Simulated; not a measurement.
Calculated ⁶⁷Zn NMR of the central transition for Zn2PHO5

Cell: a computed structure from the Materials Project (it need not be an observed phase).

Space group P-1 (No. 2); a = 5.6113, b = 5.7576, c = 6.5862 Å, α = 77.93°, β = 77.67°, γ = 87.34°.

| site | Wyckoff | site symmetry | x | y | z |
| --- | --- | --- | --- | --- | --- |
| Zn1 | 2i | 1 | 0.3870 | 0.2509 | 0.5001 |
| Zn3 | 2i | 1 | 0.0281 | 0.7401 | 0.8117 |
| H | 2i | 1 | 0.4291 | 0.9200 | 0.8205 |
| P | 2i | 1 | 0.8370 | 0.2507 | 0.7233 |
| O9 | 2i | 1 | 0.7757 | 0.9947 | 0.8472 |
| O11 | 2i | 1 | 0.9418 | 0.3893 | 0.8654 |
| O13 | 2i | 1 | 0.6012 | 0.3792 | 0.6654 |
| O15 | 2i | 1 | 0.9705 | 0.7510 | 0.4867 |
| O17 | 2i | 1 | 0.3578 | 0.8967 | 0.7022 |

One atom of each set is listed.

The numbers come from a DFT calculation (r2SCAN, plane waves and PAW, scalar-relativistic, 500 eV cutoff, Γ-centred 4×4×4 k-points, Fermi–Dirac smearing 0.02 eV).

⁶⁷Zn has I = 5/2 and Q = 122.0 mb (Pyykkö 2018); at 9.4 T its Larmor frequency is ν₀ = 25.1 MHz. Only the quadrupole interaction is simulated: positions count from each site's isotropic chemical shift, and shift anisotropy, dipolar and J coupling are left out.

Question: What does the ⁶⁷Zn spectrum (static powder) show for each site?

Answer: 

| site | first shell | C_Q (MHz) | η | P_Q (MHz) | δ_QIS (ppm) | breadth (kHz) |
| --- | --- | --- | --- | --- | --- | --- |
| Zn1 | 5 O at 1.99–2.18 Å | -12.0 | 0.81 | 13.3 | -1684 | 314 |
| Zn3 | 5 O at 2.00–2.22 Å | 8.31 | 0.87 | 9.31 | -825 | 155 |

δ_QIS = −(ν_Q²/30ν₀²)[I(I+1) − 3/4](1 + η²/3) × 10⁶ ppm with ν_Q = 3|C_Q|/[2I(2I−1)]; it falls as 1/B₀² in ppm, and the breadth as 1/B₀ in kHz.

At this cell the r2SCAN pressure is -6 GPa, so with r2SCAN the cell would shrink if it were relaxed. The entry's cell may itself be off. The largest force is 0.5 eV/Å, so the atoms aren't at the calculated equilibrium and relaxing them would move these values. With these PAW files V_zz is typically within 2 to 3 % of all-electron values, but misses above 10 % occur on Zn.

Hardware: 1 thread of Intel Xeon Platinum 8259CL CPU @ 2.50GHz (Skylake/Cascade Lake) (x86_64; 44 cores open to the job, memory cap 2.5 GiB, no GPU), a shared host with a load of 0.6 a core. Wall time 1.8 min, CPU time 1.8 min, peak memory 1.2 GiB.
